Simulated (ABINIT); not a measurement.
LiO:

```
O Li
1.0
     2.67161    0.00000    0.00000
     0.00000    2.67161    0.00000
     0.00000    0.00000    2.13188
O Li
1 1
Direct
  0.50000 0.50000 0.50000
  0.00000 0.00000 0.00000
```

The cell comes from a database or a generator and needn't be the stable form of this composition.

```yaml
Program: ABINIT 10.8.3 (patched build)
Task: relaxation of cell and atoms
Functional: PBE
Dispersion: D3(BJ)
Potentials_or_basis: JTH PAW PBE v2.0
Cutoff: 626 eV
k_mesh: 10 × 10 × 12
Occupations: fermi-dirac, width 0.05 eV
Spin: no spin polarisation
```

At the start: pressure -5.8 GPa; volume 7.61 Å³/atom.

Q: How do energy, volume and symmetry change on relaxing?

A: Over 7 steps the energy falls by 16.9 meV/atom and the volume is 7.10 Å³/atom (-6.7 %); space group P4/mmm (No. 123, to 0.05 Å).

The path:
```tsv
step	energy change (eV)	largest force (eV/Å)	pressure (GPa)	volume (Å³)
1	0.0000	0.0000	-5.79	15.22
2	-0.0107	0.0000	-4.41	14.95
3	-0.0295	0.0000	2.66	13.88
4	-0.0318	0.0000	-0.55	14.28
5	-0.0336	0.0000	0.06	14.19
6	-0.0337	0.0000	0.06	14.19
7	-0.0337	0.0000	0.02	14.20
```

Final structure:
```
O Li
1.0
     2.65481    0.00000    0.00000
     0.00000    2.65481    0.00000
     0.00000    0.00000    2.01420
O Li
1 1
Direct
  0.50000 0.50000 0.50000
  0.00000 0.00000 0.00000
```

Caveat: an odd number of electrons without spin polarisation forces a metal; a magnetic or distorted state may lie lower; pairwise dispersion overbinds metals, which lowers pressure and volume.

Time and hardware: a run of the PBE+D3(BJ) cell relaxation behind this (2 atoms in its input) took 1.8 min of wall time on one thread of Arm Neoverse V1. Launch command: `abinit run.abi > log 2>&1`. The host was shared with other jobs.
